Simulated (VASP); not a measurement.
Wanted: the native input for a VASP 6.6.1 run.

```yaml
Task: single point
Functional: PBE
Potentials_or_basis: VASP PAW PBE potentials, release 64 (Ru_pv, Sr_sv, Ge_d)
Cutoff: 520 eV
k_mesh: 9 × 9 × 9
Occupations: gaussian, width 0.05 eV
Spin: no spin polarisation
Further_INCAR_settings: ALGO = Normal; EDIFF = 1e-06; NBANDS = 41
```

The structure of SrGe2Ru2 lies in POSCAR:

```
SrGe2Ru2
1.0
   -2.1608400953      2.1608400953      5.1671232400
    2.1608400953     -2.1608400953      5.1671232400
    2.1608400953      2.1608400953     -5.1671232400
Ru Sr Ge
2 1 2
Direct
    0.2500000000      0.7500000000      0.5000000000
    0.7500000000      0.2500000000      0.5000000000
    0.0000000000      0.0000000000      0.0000000000
    0.3578160400      0.3578160400      0.0000000000
    0.6421839600      0.6421839600      0.0000000000
```

The cell comes from a database or a generator and needn't be the stable form of this composition.

These files were run (other wordings do the same):

INCAR

```
  PREC = Accurate
  ENCUT = 520
  EDIFF = 1E-6
  ISMEAR = 0
  SIGMA = 0.05
  LREAL = False
  LASPH = True
  NELM = 60
  ALGO = Normal
  ISIF = 2
  LWAVE = False
  LCHARG = False
  GGA = PE
  NBANDS = 41
```

KPOINTS

```
regular mesh
0
Gamma
  9 9 9
```

Potentials or basis: VASP PAW PBE potentials, release 64 (Ru_pv, Sr_sv, Ge_d).

Command:

```sh
$ cat potpaw_PBE.64/Ru_pv/POTCAR potpaw_PBE.64/Sr_sv/POTCAR potpaw_PBE.64/Ge_d/POTCAR > POTCAR
$ mpirun -np 1 vasp_std > vasp.out
```

It gave:

The pressure is 2.7 GPa, the largest force is 0.284 eV/Å and the band gap on the k mesh is none (metal or under the smearing width).

Run time: 3.6 min on 1 thread of Intel(R) Xeon(R) Platinum 8559C (Emerald Rapids), with other jobs on the host, peak memory 0.5 GiB.
